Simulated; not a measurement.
**Sensitivity of the gradients in Li3AlH6 to the input**

Cell: a structure deposited in the COD whose atoms were relaxed with PBE, the cell held.

```
CELL_PARAMETERS angstrom
4.03559 2.32995 3.17100
-4.03559 2.32995 3.17100
0.00000 -4.65989 3.17100
ATOMIC_POSITIONS crystal
Li 0.24874 0.56052 0.06758
Li 0.06758 0.24874 0.56052
Li 0.56052 0.06758 0.24874
Li 0.75126 0.43948 0.93242
Li 0.93242 0.75126 0.43948
Li 0.43948 0.93242 0.75126
Al 0.50000 0.50000 0.50000
Al 0.00000 0.00000 0.00000
H 0.93274 0.07124 0.29513
H 0.29513 0.93274 0.07124
H 0.07124 0.29513 0.93274
H 0.06726 0.92876 0.70487
H 0.70487 0.06726 0.92876
H 0.92876 0.70487 0.06726
H 0.54828 0.41132 0.20530
H 0.20530 0.54828 0.41132
H 0.41132 0.20530 0.54828
H 0.45172 0.58868 0.79470
H 0.79470 0.45172 0.58868
H 0.58868 0.79470 0.45172
```

Atom numbers follow the list; atoms alike are taken as one site, whose name carries the number of the first.

Reference run. The numbers come from a DFT calculation (PBE, plane waves and PAW, scalar-relativistic, 420 eV cutoff, Γ-centred 5×5×5 k-points, Fermi–Dirac smearing 0.02 eV).

Question: The input is changed as follows: `scf.occupations`: {method: fermi_dirac, width: 0.02} → {method: fermi_dirac, width: 2.0}; `scf.max_iter`: not typed → 80. What happens to V_zz (10²¹ V/m²) and η?

Answer: 

```csv
site,atom,V_zz reference,η reference,V_zz changed,η changed
Li,1,-0.048,0.57,0.018,0.98
Al7,7,-0.42,0.00,-0.40,0.00
Al8,8,0.64,0.00,0.61,0.00
H9,9,0.59,0.11,0.60,0.12
H15,15,0.59,0.24,0.60,0.25
```

The largest change of V_zz along a kept axis is on Al8, from 0.64 to 0.61. In per cent, |V_zz| changes by -5 on Al, +2 on H (all sites that start above 0.5). On Li the largest principal value lies along another axis in the second run, so the two V_zz can't be compared directly. At these positions, which the reference run relaxed to, the changed run has forces up to 0.3 eV/Å, so its atoms aren't at their own equilibrium. Its pressure is 9 GPa, against -1 GPa in the reference run. The changed input holds a smearing of electronvolts, so its numbers aren't properties of the crystal.

Cost: of two timed runs behind this (inputs of 20 atoms), the shorter needed 17 s of wall time and the longer 20 s, on one thread of Intel Xeon Platinum 8375C (Ice Lake). Launch command: `dft run input.yaml --threads 1 --pin off --max-ram 3072MiB --backend cpu --events-out ev --progress --plain --runs-dir out`. The hosts were shared, and the program was a development build.
